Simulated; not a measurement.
Hf2H2Pd under changes of volume

One of the cells (12.669 Å³/atom); the others are scaled copies at fixed shape and fractional positions:

```xyz
5
Lattice="-1.6204 1.6204 6.0309 1.6204 -1.6204 6.0309 1.6204 1.6204 -6.0309" Properties=species:S:1:pos:R:3 pbc="T T T"
Hf    0.0000    0.0000    4.3258
Hf    0.0000    0.0000    7.7360
Pd    0.0000    0.0000    0.0000
H     1.6204    0.0000    3.0155
H     0.0000    1.6204    3.0155
```

The cell comes from a database or a generator and needn't be the stable form of this composition.

```yaml
Program: an electronic-structure code
Functional: PBE
Potentials_or_basis: built-in PAW
Cutoff: "420 eV (not typed: the program's choice for these potentials)"
k_mesh: 11 × 11 × 11
Occupations: fermi-dirac, width 0.05 eV
Spin: no spin polarisation
```

```tsv
volume (Å³/atom)	energy over the lowest point (meV/atom)	pressure (GPa)	largest force (eV/Å)
11.909	26.63	11.2	0.283
12.162	12.11	7.3	0.223
12.416	3.42	3.8	0.169
12.669	0.00	0.6	0.121
12.922	?	?	?
13.176	6.96	-4.8	0.039
13.429	16.46	-7.1	0.004
```

Task: What does the run at 12.922 Å³/atom give?

Result: Energy over the lowest point 1.33 meV/atom; pressure -2.2 GPa; largest force 0.078 eV/Å.

Worked out: A Birch-Murnaghan fit of order 3 (a polynomial in V^(-2/3)) to the other rows has its minimum at 12.72 Å³/atom with B0 = V·E''(V) = 148 GPa and B' = 4.1 at fixed shape and positions, which overstates the stiffness. It gives 1.33 meV/atom at 12.922 Å³/atom, against the run's 1.33, and -dE/dV = -2.2 GPa, against -2.2.

Energies are extrapolated to zero smearing.

Run times: 7 timed runs behind this (PBE single point; inputs of 5 atoms) took 8.9 to 14 s of wall time each (median 11 s), on 2 threads of Intel Xeon at 2.7 GHz. Launch command: `dft run input.yaml --threads 2 --pin off --max-ram 5120MiB --backend cpu --events-out ev --progress --plain --runs-dir out`. The hosts were shared, so the times are rough. The program was a development build.
